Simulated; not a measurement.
NbAl3:

```
CELL_PARAMETERS angstrom
-1.91698 1.91698 4.29245
1.91698 -1.91698 4.29245
1.91698 1.91698 -4.29245
ATOMIC_POSITIONS crystal
Nb 0.00000 0.00000 0.00000
Al 0.25000 0.75000 0.50000
Al 0.75000 0.25000 0.50000
Al 0.50000 0.50000 0.00000
```

The cell comes from a database or a generator and needn't be the stable form of this composition.

```yaml
Program: an electronic-structure code
Task: relaxation of cell and atoms
Functional: BLYP
Potentials_or_basis: built-in PAW
Cutoff: "420 eV (not typed: the program's choice for these potentials)"
k_mesh: 10 × 10 × 10
Occupations: fermi-dirac, width 0.05 eV
Spin: no spin polarisation
```

At the start: volume 15.77 Å³/atom.

**Question.** How do energy, volume and symmetry change on relaxing?

**Answer.** It ends after 7 steps and the volume is 16.53 Å³/atom (+4.8 %); space group I4/mmm (No. 139, to 0.05 Å).

The path:
```tsv
step	energy change (eV)	largest force (eV/Å)	volume (Å³)
1	0.0000	0.0000	63.10
2	-0.0259	0.0000	68.08
3	-0.0506	0.0000	66.25
4	-0.0508	0.0000	66.08
5	-0.0525	0.0000	66.08
6	-0.0525	0.0000	66.12
7	-0.0525	0.0000	66.12
```

Final structure:
```
Nb Al
1.0
    -1.94352    1.94352    4.37589
     1.94352   -1.94352    4.37589
     1.94352    1.94352   -4.37589
Nb Al
1 3
Direct
  0.00000 0.00000 0.00000
  0.25000 0.75000 0.50000
  0.75000 0.25000 0.50000
  0.50000 0.50000 0.00000
```

Caveat: the plane-wave basis is chosen anew once the cell has moved, so the energies of steps on either side of that aren't comparable; the PAW data sets come from PBE, with cores solved anew for the run's functional, which leaves a small shift of forces and pressure.

Run time: the BLYP cell relaxation behind this (4 atoms in its input) took 14 s of wall time on 2 threads of Intel Xeon Platinum 8488C (Sapphire Rapids), with a peak memory of 0.5 GiB. The command was `dft run input.yaml --threads 2 --pin off --max-ram 5632MiB --backend cpu --events-out ev --progress --plain --runs-dir out`. The host was shared, and the program was a development build.
